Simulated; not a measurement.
The system is NaBi.

```xyz
2
Lattice="3.4052 0.0000 0.0000 0.0000 3.4052 0.0000 0.0000 0.0000 4.8671" Properties=species:S:1:pos:R:3 pbc="T T T"
Bi    0.0000    0.0000    0.0000
Na    1.7026    1.7026    2.4336
```

The cell is a database's computed one.

Program: an electronic-structure code. Alike in all runs: task band structure; cell as given; cutoff (eV) 163; smearing fermi-dirac 0.05 eV; basis error allowed 0.001 eV/atom.

**Question.** Order these runs on this cell by their pressure, lowest first.
A. level BLYP; potentials or basis all-electron LAPW, scalar-relativistic; spin off; k mesh 8 × 8 × 6
B. level PBEsol; potentials or basis all-electron LAPW, relativistic spinors; spin SOC, no magnetisation; k mesh 6 × 6 × 5
C. level LDA; potentials or basis all-electron LAPW, scalar-relativistic; spin off; k mesh 8 × 8 × 6

**Answer.** C (-2.0 GPa), B (0.2 GPa), A (2.6 GPa).

Caveats: the k mesh is thin for a metal, which can move the energy by tens of meV per atom (some runs).

Runs at the PBE level aren't shown here.

Wall time of the runs with 2 atoms in the input: BLYP band structure, 15 s; LDA band structure, 16 s; PBEsol band structure with spin-orbit coupling, 1.8 min. They ran on one thread of Arm Neoverse V2. Each time covers all that its run computed. The hosts were shared with other jobs. The program was a development build.
